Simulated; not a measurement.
## One input, then a changed one: PIr2

First run: DFT, PBE, all-electron PAW with datasets made for the crystal, scalar-relativistic.

Command: `dft run input.yaml --threads 1 --pin off --max-ram 3072MiB --backend cpu --events-out ev --progress --plain --runs-dir out` It took 7.7 s on 1 thread of INTEL(R) XEON(R) PLATINUM 8581C CPU @ 2.10GHz (Emerald Rapids), on a shared host, peak memory 0.63 GiB.

```yaml
crystal:
  lattice:
    - [0.0, 2.7787428134, 2.7787428134]
    - [2.7787428134, 0.0, 2.7787428134]
    - [2.7787428134, 2.7787428134, 0.0]
  atoms:
    - { symbol: P, position: [0.0, 0.0, 0.0] }
    - { symbol: Ir, position: [0.25, 0.25, 0.25] }
    - { symbol: Ir, position: [0.75, 0.75, 0.75] }
kpoints:
  mp_grid: { grid: [9, 9, 9] }
scf:
  occupations: { method: fermi_dirac, width: 0.05 }
hamiltonian:
  xc: pbe
  pseudopotentials: { kind: all_electron, datasets: crystal }
output:
  forces: true
  stress: true
  eigenvalues: true
  efg: { contact_densities: true }
```

The cell is Materials Project entry mp-2082, used as a structure alone.

This run: the undistorted cell.

It converges in 10 SCF iterations at a pressure of 4.46 GPa.

The input is then changed:

```diff
   atoms:
-    - { symbol: P, position: [0.0, 0.0, 0.0] }
-    - { symbol: Ir, position: [0.25, 0.25, 0.25] }
-    - { symbol: Ir, position: [0.75, 0.75, 0.75] }
+    - { symbol: P, position: [0.0, 0.0, 0.0], spin: 1.0 }
+    - { symbol: Ir, position: [0.25, 0.25, 0.25], spin: 1.0 }
+    - { symbol: Ir, position: [0.75, 0.75, 0.75], spin: 1.0 }
+  symmetry: { detect: false }
 kpoints:
-  mp_grid: { grid: [9, 9, 9] }
+  mp_grid: { grid: [6, 6, 6] }
 scf:
   efg: { contact_densities: true }
+magnetization:
+  spin_polarized: true
```

Task: Predict the outcome of the changed run.

Result: It converges in 9 SCF iterations at a pressure of 4.72 GPa, cell moment 0.00 μB. More than one line changes, and not each need have an effect. Some of the changed settings are coarser than converged work would use.
